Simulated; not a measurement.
Crystal: CsSnI3.

```xyz
5
Lattice="6.2057 0.0000 0.0000 0.0000 6.2057 0.0000 0.0000 0.0000 6.2057" Properties=species:S:1:pos:R:3 pbc="T T T"
Cs    0.0000    0.0000    0.0000
I     3.1029    3.1029    0.0000
I     3.1029    0.0000    3.1029
I     0.0000    3.1029    3.1029
Sn    3.1029    3.1029    3.1029
```

| Property | Result |
| --- | --- |
| Program | unnamed code |
| Task | relaxation of cell and atoms |
| Functional | RPBE |
| Dispersion | D3(BJ) |
| Potentials or basis | built-in PAW |
| Cutoff | 420 eV (not typed: the program's choice for these potentials) |
| k mesh | 4 × 4 × 4 |
| Occupations | fermi-dirac, width 0.05 eV |
| Spin | no spin polarisation |

At the start: volume 47.80 Å³/atom.

Q: How do energy, volume and symmetry change on relaxing?

A: It ends after 6 steps and the volume is 37.53 Å³/atom (-21.5 %); space group Pm-3m (No. 221, to 0.05 Å).

Step by step:
```tsv
step	energy change (eV)	largest force (eV/Å)	volume (Å³)
1	0.0000	0.0000	238.99
2	-0.5645	0.0000	213.14
3	-0.8076	0.0000	182.37
4	-0.8198	0.0000	188.71
5	-0.8206	0.0000	187.63
6	-0.8167	0.0000	187.63
```

Final structure:
```cif
data_structure
_symmetry_space_group_name_H-M 'P 1'
_symmetry_Int_Tables_number 1
_cell_length_a 5.7249
_cell_length_b 5.7249
_cell_length_c 5.7249
_cell_angle_alpha 90.000
_cell_angle_beta 90.000
_cell_angle_gamma 90.000
_cell_volume 187.63
loop_
_atom_site_label
_atom_site_type_symbol
_atom_site_fract_x
_atom_site_fract_y
_atom_site_fract_z
_atom_site_occupancy
Cs1 Cs 0.00000 0.00000 0.00000 1
I1 I 0.50000 0.50000 0.00000 1
I2 I 0.50000 0.00000 0.50000 1
I3 I 0.00000 0.50000 0.50000 1
Sn1 Sn 0.50000 0.50000 0.50000 1
```

Caveat: the volume moved by over 15 %; the plane-wave basis is chosen anew once the cell has moved, so the energies of steps on either side of that aren't comparable; pairwise dispersion overbinds metals, which lowers pressure and volume; the PAW data sets come from PBE, with cores solved anew for the run's functional, which leaves a small shift of forces and pressure.

Run time: the RPBE+D3(BJ) cell relaxation behind this (5 atoms in its input) took 21 s on 2 threads of Arm Neoverse V2, with a peak memory of 0.58 GiB. Launch command: `dft run input.yaml --threads 2 --pin off --max-ram 5632MiB --backend cpu --events-out ev --progress --plain --runs-dir out`. The host was shared, so the time is rough. The program was a development build.
